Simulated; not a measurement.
# SiO2: random displacements

The calculation used an electronic-structure code, DFT r2SCAN, scalar-relativistic, plane waves, PAW. Settings: plane waves to 500 eV, k-mesh 8×8×8 (Γ-centred), Gaussian smearing 0.05 eV. No spin polarisation. Energies are free energies at this smearing, counted from the undisturbed cell; pressure is positive in compression.

The undisturbed cell (as given, not relaxed at this level; this form isn't the usual structure):

```
Si O
1.0
    -2.37405    2.37405    3.74400
     2.37405   -2.37405    3.74400
     2.37405    2.37405   -3.74400
Si O
2 4
Direct
  0.00000 0.00000 0.00000
  0.75000 0.25000 0.50000
  0.99838 0.62500 0.87338
  0.37500 0.24838 0.37338
  0.75162 0.12500 0.12662
  0.87500 0.00162 0.62662
```

The atoms are displaced (Å, in the unstrained cell):

```tsv
atom	ux	uy	uz
Si1	0.131	0.315	0.265
Si2	-0.214	0.096	-0.069
O3	0.498	-0.046	-0.233
O4	-0.553	-0.083	0.155
O5	0.235	-0.104	-0.308
O6	-0.097	-0.178	0.189
```

Strain (Voigt, engineering shear): (-0.0215, -0.0092, -0.0530, -0.0131, 0.0421, 0.1224).

**Question.** What are the energy change, the stress and the forces?

**Answer.** ΔE = 5701.1 meV/atom; stress (xx, yy, zz, yz, xz, xy; compression positive) (43.68, 220.74, 183.40, 36.03, -21.39, -32.12) GPa; gap on the mesh 3.18 eV.
| atom | Fx (eV/Å) | Fy | Fz |
| --- | --- | --- | --- |
| Si1 | -0.69 | -65.21 | -65.00 |
| Si2 | 34.49 | -18.36 | 22.10 |
| O3 | -5.15 | -0.15 | -0.63 |
| O4 | 8.14 | 51.13 | 47.60 |
| O5 | -20.71 | -12.44 | 28.04 |
| O6 | -16.08 | 45.03 | -32.10 |

Cost: 1 run of about 0.56 core-minutes, on AMD EPYC 9R45 (Zen 5) (shared hosts).